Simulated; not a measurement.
# Two inputs for GeS2

This input was run with an electronic-structure code:

```yaml
crystal:
  lattice:
    - [0.0, 11.17, 3.43]
    - [5.83, 0.0, 3.43]
    - [5.83, 11.17, 0.0]
  atoms:
    - { symbol: Ge, position: [0.005963034, 0.005963034, -0.005963034] }
    - { symbol: Ge, position: [0.255963034, 0.255963034, 0.244036966] }
    - { symbol: Ge, position: [0.0033317725, 0.9715587869, 0.274480578] }
    - { symbol: Ge, position: [0.9715587869, 0.0033317725, 0.7506288626] }
    - { symbol: Ge, position: [0.4993711374, 0.975519422, 0.2784412131] }
    - { symbol: Ge, position: [0.975519422, 0.4993711374, 0.2466682275] }
    - { symbol: S, position: [0.2348484361, 0.178071828, 0.915934673] }
    - { symbol: S, position: [0.178071828, 0.2348484361, 0.6711450629] }
    - { symbol: S, position: [0.5788549371, 0.334065327, 0.071928172] }
    - { symbol: S, position: [0.334065327, 0.5788549371, 0.0151515639] }
    - { symbol: S, position: [0.6608007735, 1.0239355058, 0.301927349] }
    - { symbol: S, position: [1.0239355058, 0.6608007735, 0.0133363717] }
    - { symbol: S, position: [0.2366636283, 0.948072651, 0.2260644942] }
    - { symbol: S, position: [0.948072651, 0.2366636283, 0.5891992265] }
    - { symbol: S, position: [0.75229778, 0.6131920833, 0.5040266447] }
    - { symbol: S, position: [0.6131920833, 0.75229778, 0.130483492] }
    - { symbol: S, position: [0.119516508, 0.7459733553, 0.6368079167] }
    - { symbol: S, position: [0.7459733553, 0.119516508, 0.49770222] }
kpoints:
  mp_grid: { grid: [5, 5, 5] }
scf:
  occupations: { method: fermi_dirac, width: 0.02 }
  mixing: { algorithm: anderson, beta: 0.9, ndim: 16 }
  n_extra_bands: 2
hamiltonian:
  xc: pbe
  pseudopotentials: { kind: paw }
output:
  forces: true
  stress: true
  populations: true
  efg:
    quadrupole_moments_barn: { Ge: -0.196, S: -0.0694 }
    contact_densities: true
```

It converged. Of its output the block on the nuclei alone is shown, without the SCF iterations, energies, forces and stress (one atom of each set):

```
--- PAW observables at the nuclei: V_zz in 10²¹ V/m², potentials from the cell's mean, atoms counted from 1 ---
  atom   1  Ge V_zz =    -2.233710   η = 0.0374   by run symmetry: allowed   C_q = +10.5861 MHz
            electrostatic potential = -4316.448634 V   contact ρ = 210241.772550 e/Å³
  atom   3  Ge V_zz =    -1.512930   η = 0.2412   by run symmetry: allowed   C_q = +7.1702 MHz
            electrostatic potential = -4316.473995 V   contact ρ = 210240.760208 e/Å³
  atom   7  S  V_zz =   -18.944095   η = 0.4051   by run symmetry: allowed   C_q = +31.7898 MHz
            electrostatic potential = -1630.387711 V   contact ρ = 19771.322115 e/Å³
  atom  11  S  V_zz =   -20.233423   η = 0.4191   by run symmetry: allowed   C_q = +33.9534 MHz
            electrostatic potential = -1630.498111 V   contact ρ = 19771.852270 e/Å³
  atom  15  S  V_zz =   -19.287091   η = 0.3645   by run symmetry: allowed   C_q = +32.3654 MHz
            electrostatic potential = -1630.464228 V   contact ρ = 19771.750893 e/Å³
```

Q: Can these gradients be trusted, and how do they compare with a run on standard settings?

A: They agree with the standard run. Against the standard input the change is `scf.mixing.algorithm`: not typed → anderson; `scf.mixing.beta`: not typed → 0.9; `scf.mixing.ndim`: not typed → 16; `scf.n_extra_bands`: not typed → 2. A site carries the number of its first atom; V_zz in 10²¹ V/m².

```csv
site,V_zz standard,η standard,V_zz here,η here
Ge1,-2.23,0.04,-2.23,0.04
Ge3,-1.51,0.24,-1.51,0.24
S7,-18.94,0.41,-18.94,0.41
S11,-20.2,0.42,-20.2,0.42
S15,-19.29,0.36,-19.29,0.36
```

All printed values agree.

On the reference run: The database positions were far from equilibrium, so the relaxed structure may not be the compound's real one.

Of two timed runs behind this (inputs of 18 atoms), the shorter took 2.2 min of wall time and the longer 9.4 min, on one thread of Arm Neoverse V2. Launch command: `dft run input.yaml --threads 1 --pin off --max-ram 3072MiB --backend cpu --events-out ev --progress --plain --runs-dir out`. The hosts were shared, so the times are rough. The program was a development build.
